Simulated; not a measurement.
A plane-wave DFT run (scalar-relativistic PAW potentials unless the input names others): input and command.

```yaml
crystal:
  lattice:
    - [3.1424522597, 0.0, 0.0]
    - [0.0, 3.1424522597, 0.0]
    - [1.5712261298, -1.5712261298, 8.4940913308]
  atoms:
    - { symbol: B, position: [0.656114103, 0.343885897, 0.687771794] }
    - { symbol: B, position: [0.906114103, 0.593885897, 0.187771794] }
    - { symbol: B, position: [0.593885897, 0.906114103, 0.812228206] }
    - { symbol: B, position: [0.343885897, 0.656114103, 0.312228206] }
    - { symbol: W, position: [0.8031231844, 0.1968768156, 0.3937536311] }
    - { symbol: W, position: [0.0531231844, 0.4468768156, 0.8937536311] }
    - { symbol: W, position: [0.4468768156, 0.0531231844, 0.1062463689] }
    - { symbol: W, position: [0.1968768156, 0.8031231844, 0.6062463689] }
basis:
  ecutwfc: 420
  ecutrho_ratio: 12
kpoints:
  mp_grid: { grid: [11, 11, 4] }
hamiltonian:
  xc: pbe
scf:
  occupations: { method: gaussian, width: 0.1 }
output:
  forces: true
  eigenvalues: true
  stress: true
```

```bash
dft run input.yaml --threads 4 --pin off --max-ram 10240MiB --backend cpu --events-out ev --progress --plain --runs-dir out
```

Abridged log:
```
Warning: crystal.symmetry: narrowed to the stabiliser of the k-point mesh — unitary ops 16 → 4; excluded 12 operations that carry a point of the 11×11×4 mesh (shift [0, 0, 0]) off the mesh (the run samples exactly the mesh kpoints.mp_grid names, as under crystal.symmetry.detect: false, and its converged state has the mesh's symmetry, not the crystal's; ε∞, the Born charges and the force constants of a linear response (`dielectric:` by the response, `phonons.method: dfpt`) are averaged over those of the crystal's operations that the state keeps within a tolerance, where `mesh_tensors`, `unavera ...
Pseudopotentials: kind: paw
Pseudopotential: B, paw, valence charge 3, recommended cutoff 420 eV (normal)
Pseudopotential: W, paw, valence charge 14, recommended cutoff 420 eV (normal)
Functional definition: PBE
Crystal: 8 atoms, lattice volume = 83.879 Å³
Basis set: ecut = 420 eV, 1657 PW (Γ), exchange–correlation on 80×80×216 points (8 copies of the dense FFT grid, shifted against one another)
Bands: 42, of which v1, the nominal top of the filled ones, is band 34 counted from 1 (33 counted from 0)
Symmetry: 4 space group operations
k-points: 138 of 484
Initial density: superposition of atomic densities (neutral atoms: chi_scale 0, normalization atom), corrected by the library's trained network
Initial wavefunctions: pseudopotential atomic-orbital guess
Functional: x = pbe(κ = 0.804, μ = 0.21951497), c = pbe(β = 0.06672455)
SCF iter   1: F=—  HF=-42165.938891 eV  |F-HF|=—  |Δ(HF+E_count)|=         —  Δρ=4.00e-3  dr2=1.37e-2  ethr=1.77e-3  ⟨swp⟩=5.8  Hψ=23228  notcnv=0
SCF iter   2: F=—  HF=-42165.936887 eV  |F-HF|=—  |Δ(HF+E_count)|=   2.00e-3  Δρ=2.19e-3  dr2=3.98e-3  ethr=2.02e-5  ⟨swp⟩=1.1  Hψ=6913  notcnv=0
SCF iter   3: F=—  HF=-42165.936334 eV  |F-HF|=—  |Δ(HF+E_count)|=   5.52e-4  Δρ=2.36e-4  dr2=3.71e-5  ethr=5.85e-6  ⟨swp⟩=2.0  Hψ=7979  notcnv=0
SCF iter   4: F=—  HF=-42165.936332 eV  |F-HF|=—  |Δ(HF+E_count)|=   2.83e-6  Δρ=3.68e-5  dr2=8.65e-7  ethr=5.45e-8  ⟨swp⟩=2.2  Hψ=8621  notcnv=0
SCF iter   5: F=-42165.936331 eV  HF=-42165.936331 eV  |F-HF|=3.72e-8  |Δ(HF+E_count)|=   2.06e-8  Δρ=8.81e-6  dr2=7.42e-8  ethr=1.27e-9  ⟨swp⟩=2.5  Hψ=9409  notcnv=0
SCF iter   6: F=-42165.936331 eV  HF=-42165.936331 eV  |F-HF|=7.06e-10  |Δ(HF+E_count)|=   2.13e-8  Δρ=1.45e-6  dr2=1.62e-9  ethr=1.09e-10  ⟨swp⟩=7.4  Hψ=21903  notcnv=0
SCF 1 converged in 6 iterations: F = -42165.936331 eV  dr2 = 1.62e-9
SCF converged after 6 iterations
Free energy (F): -42165.936331 eV
Harris-Foulkes:  -42165.936331 eV  (|F-HF|=7.06e-10)
Internal energy: -42165.921952 eV  (E = F + TS)
E sigma→0 (E₀):  -42165.929142 eV
Entropy (-TS):   -0.014380 eV (-1.797 meV/atom)
Fermi energy:    21.526644 eV
--- Forces (eV/Å), atoms counted from 1 ---
  atom   1  B      0.00031971    -0.00332568     0.00875648
  atom   2  B      0.00332568    -0.00031971     0.00875648
  atom   3  B     -0.00031971     0.00332568    -0.00875648
  atom   4  B     -0.00332568     0.00031971    -0.00875648
  atom   5  W      0.00204491     0.00046439    -0.02022914
  atom   6  W     -0.00046439    -0.00204491    -0.02022914
  atom   7  W     -0.00204491    -0.00046439     0.02022914
  atom   8  W      0.00046439     0.00204491     0.02022914
--- Stress (GPa, compression-positive) ---
       -0.020497      -0.006348       0.045372
       -0.006348      -0.020497      -0.045372
        0.045372      -0.045372       0.033561
  P = ⅓ Tr σ = -0.0025 GPa (-0.025 kbar)
```

Apart from outputs and empty bands, the input differs from a reference run on usual settings in basis.ecutrho_ratio: left out → 12. The reference, at the same geometry (not necessarily relaxed), gave pressure 0.00 GPa, largest force 0.020 eV/Å, no gap on the mesh. This run converged in 6 SCF iterations (reference: 6) with the reference's energy to 0.01 meV/atom, pressure 0.00 GPa, largest force 0.020 eV/Å, no gap on the mesh.

Spin-orbit coupling is left out, which matters for the bands of heavy elements.

It took 4.5 s on 4 threads of AMD EPYC 7B13 (Zen 3) (shared host), peak memory 0.82 GiB.
